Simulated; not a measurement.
## ZnBr2, space group C2/m: a convergence test of the k-point mesh

Run with the Python package of the program (0.2.0).

`znbr2.py`
```python
"""k-point test for ZnBr2."""

import logging
import sys
import warnings

import dft as az
from tabulate import tabulate

logging.basicConfig(stream=sys.stdout, format="%(levelname)s:%(name)s:%(message)s")
log = logging.getLogger("znbr2")
log.setLevel(logging.INFO)

SETTINGS = {
    "functional": "LDA",
    "ecut": 470,
}

warnings.simplefilter("ignore", az.DeckWarning)

lattice = az.Lattice.of(
    (3.16047, -2.140532, 0.0),
    (3.16047, 2.140532, 0.0),
    (-1.24067, 0.0, 6.955843),
)
sites = [
    ("Zn", (0.0, 0.0, 0.0)),
    ("Br", (0.266613, 0.266613, 0.791603)),
    ("Br", (0.733387, 0.733387, 0.208397)),
]
structure = az.Crystal(lattice=lattice)
for symbol, position in sites:
    structure = structure.atom(symbol, position)

calculation = (
    structure.calculation()
    .functional(SETTINGS["functional"])
    .occupations(az.OccupationsMethod.FIXED)
    .basis(SETTINGS["ecut"])  # a bare number is in eV
    .forces()
    .stress()
)

rows = []
for value in [(2, 2, 1), (4, 4, 2), (6, 6, 4), (8, 8, 4)]:
    data = calculation.kpoints(mesh=value).run(threads=1, pin="off").report
    rows.append((value, data["free_energy_ev"] / len(data["lattice"]["sites"]), data["n_iterations"], sum(data["stress_gpa"][i][i] for i in range(3)) / 3, max(abs(f) for row in data["forces_ev_ang"] for f in row), data["n_kpoints"]))

print(tabulate(rows, headers=["mesh", "F/atom (eV)", "iterations", "P (GPa)", "max component (eV/A)", "k-points"], floatfmt=".4f", tablefmt="github"))

# the last row is the reference
for row in rows[:-1]:
    shift = 1000 * (row[1] - rows[-1][1])
    log.info(f"{row[0]}: {shift:+.2f} meV/atom" + ("  (within 2 meV)" if abs(shift) < 2 else ""))
```

Output of `python znbr2.py`:
```text
| mesh      |   F/atom (eV) |   iterations |   P (GPa) |   max component (eV/A) |   k-points |
|-----------|---------------|--------------|-----------|------------------------|------------|
| (2, 2, 1) |    -2878.4173 |            7 |   -1.1795 |                 0.5354 |          3 |
| (4, 4, 2) |    -2878.6701 |            7 |   -3.6206 |                 0.4046 |         14 |
| (6, 6, 4) |    -2878.6763 |            7 |   -3.7214 |                 0.3994 |         47 |
| (8, 8, 4) |    -2878.6766 |            7 |   -3.7269 |                 0.3991 |         78 |
INFO:znbr2:(2, 2, 1): +259.29 meV/atom
INFO:znbr2:(4, 4, 2): +6.48 meV/atom
INFO:znbr2:(6, 6, 4): +0.25 meV/atom  (within 2 meV)
```

From 6×6×4 on it stays within 2 meV an atom of the value at 8×8×4; the first row (2×2×1) is off by 259.3 meV and the last but one by 0.25 meV. That rests on few rows after larger swings, so the series isn't shown to be converged. The pressure moves from -1.18 to -3.73 GPa.

Notes:
- Pressure is positive in compression.
- The structure comes from a database of computed cells and needn't be a stable or known phase.
- Shifts are counted from the finest mesh, which is itself no proven limit.
- Wall time of the script: 12 s on 1 thread of Arm Neoverse V2 (shared host), peak memory 0.46 GiB.
